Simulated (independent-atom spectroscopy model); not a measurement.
Line intensities are computed for a thin foil, without absorption or detector efficiency. Only a fixed set of main lines is modelled (Kα, Kβ; from Sc Lℓ, Lη, Lα, Lβ1-4,6,15, Lγ1-3; from Gd Mα and Mβ, which are rough), and Siegbahn partners within 80 eV are merged at their weighted mean. Lines under 0.5 % are left out. Conditions: 100 keV beam, spectrum up to 40 keV.

Question: Every element of the compound shows at least one peak. Which elements are present, and in what ratio?

```
energy (keV)  relative intensity
       0.957                 3.3
       0.984                 1.4
       1.098                63.7
       1.125                29.0
       1.193                 3.6
       1.204                 4.5
       1.245                 1.7
       1.379               100.0
       1.419                42.7
       1.490                 5.9
       9.243                50.2
      10.263                 7.1
      11.208                63.2
      12.494                 9.5
      12.652                0.52
```

In this model the signal per atom, relative to the largest, is 0.956 for the peak at 1.098, 1.00 for the peak at 1.379.

Answer: Ga₂Se₃. Assignments: 0.957 Ga Lℓ, 0.984 Ga Lη, 1.098 Ga Lα1,2, 1.125 Ga Lβ1, 1.193 Ga Lβ3,4, 1.204 Se Lℓ, 1.245 Se Lη, 1.379 Se Lα1,2, 1.419 Se Lβ1, 1.490 Se Lβ3,4, 9.243 Ga Kα1,2, 10.263 Ga Kβ1,3, 11.208 Se Kα1,2, 12.494 Se Kβ1,3, 12.652 Se Kβ2. Intensity over signal per atom gives Ga 63.7/0.956 ≈ 67, Se 100.0/1.00 ≈ 100, in the ratio 2 : 3.
